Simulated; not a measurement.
The cell is a 10-atom cell of ZnPS3 (C2/m) from a materials database; cell and atoms were relaxed with r2SCAN+rVV10. It is monoclinic, C2/m (No. 12); conventional cell a = 5.945 Å, b = 10.297 Å, c = 6.756 Å, β = 106.9°, 19.78 Å³ an atom. Around Zn lie 6 S at 2.55 Å; around P lie 3 S at 2.03 Å and 1 P at 2.19 Å; around S lie 1 P at 2.03 Å and 2 Zn at 2.55 Å.

```cif
data_structure
_symmetry_space_group_name_H-M 'P 1'
_symmetry_Int_Tables_number 1
_cell_length_a 5.9450
_cell_length_b 5.9450
_cell_length_c 6.7561
_cell_angle_alpha 98.375
_cell_angle_beta 98.375
_cell_angle_gamma 119.997
_cell_volume 197.83
loop_
_atom_site_label
_atom_site_type_symbol
_atom_site_fract_x
_atom_site_fract_y
_atom_site_fract_z
_atom_site_occupancy
Zn1 Zn 0.66742 0.33258 0.00000 1
Zn2 Zn 0.33258 0.66742 0.00000 1
P1 P 0.94339 0.94339 0.83024 1
P2 P 0.05661 0.05661 0.16976 1
S1 S 0.58705 0.91811 0.75255 1
S2 S 0.08189 0.41295 0.24745 1
S3 S 0.75044 0.75044 0.24626 1
S4 S 0.24956 0.24956 0.75374 1
S5 S 0.41295 0.08189 0.24745 1
S6 S 0.91811 0.58705 0.75255 1
```

The questions ask for values computed with a plane-wave code on this geometry. The values are computed, spin-unpolarised, and not measurements.

(1) Is there a gap with r2SCAN, and of what kind?

(2) Estimate the gap with DDH-PBE0 on 4×4×2.

(3) What does PBE0 give for the gap (4×4×2 mesh)?

(4) Roughly how does the cost of the PBE0 run (4×4×2) compare with r2SCAN's (6×6×4)?

Results:

(1) With r2SCAN the valence top lies at k = (1/3, 1/3, 0.391) and the conduction bottom at Γ, 2.53 eV higher; the smallest vertical gap, at k = (1/3, 1/3, -1/2), is 2.87 eV.

(2) DDH-PBE0 gives an indirect gap of 3.12 eV, from k = (1/3, 1/3, 0.391) to Γ; the least direct gap is 3.55 eV at k = (1/3, 1/3, 1/4). The share of exact exchange is 0.151. The gap differs by +0.59 eV from r2SCAN's.

(3) The PBE0 gap is indirect, 3.87 eV (k = (1/3, 1/3, 0.391) to Γ), below the direct gap of 4.27 eV at k = (1/3, 1/3, 1/4). The gap differs by +1.34 eV from r2SCAN's.

(4) About 7 times as much (8 core-minutes against 70 core-seconds, on 4 threads of Arm Neoverse V1 (shared host)).

Where an edge lies off the special points, it is a point of the mesh or the k point where a search put PBE's edge or least direct gap, reused for the other functionals, whose own edges may lie a little apart.

Coordinates of k points refer to the reciprocal vectors of the primitive cell of the runs.

The meshes of the hybrids are coarse, so their gaps aren't converged to the digits shown.

PBE's own run along the path (2.03 eV) came before the search for the edges and missed one, so it isn't listed. Set aside, since their points miss a band edge that the other levels read or their mesh is too coarse: LC-ωPBE.
